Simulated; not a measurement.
**Relativistic treatment of TaRu**

```
Ta Ru
1.0
     3.05300    0.00000    0.00000
     0.00000    3.05300    0.00000
     0.00000    0.00000    3.38900
Ta Ru
1 1
Direct
  0.50000 0.50000 0.50000
  0.00000 0.00000 0.00000
```

Atom numbers follow the list: Ta1, Ru2.

The cell is COD entry 1523017, as deposited and not checked against the literature; nothing was relaxed.

Spin polarisation is left out, and whether a magnetic state lies lower isn't shown here.

One fixed cell is solved with PBE by PAW (frozen-core files) under different relativistic treatments. Pressure is positive in compression.

Numerical set-up: a Γ-centred 11×11×10 k mesh, Fermi–Dirac smearing of 0.05 eV, cutoff 420 eV, no spin polarisation.

Task: Order the settings by the pressure that they give at this fixed cell, lowest first.
A. with spin–orbit coupling
B. scalar-relativistic

Result: A (3.20 GPa), B (3.35 GPa).

```json
{"setting": "scalar-relativistic", "P (GPa)": "3.35", "lowest level at Γ above −25 eV, from the valence-band top or, without a gap, the Fermi level (eV)": "-8.66"}
{"setting": "with spin–orbit coupling", "P (GPa)": "3.20", "lowest level at Γ above −25 eV, from the valence-band top or, without a gap, the Fermi level (eV)": "-8.65"}
```

Run times: of two timed runs behind this (inputs of 2 atoms), the shorter took 27 s of wall time and the longer 36 s, on one thread of AMD EPYC 7R43 (Zen 3) or Arm Neoverse V1. Launch command: `dft run input.yaml --threads 1 --pin off --max-ram 2048MiB --backend cpu --events-out ev --progress --plain --runs-dir out`. The hosts were shared, and the program was a development build.
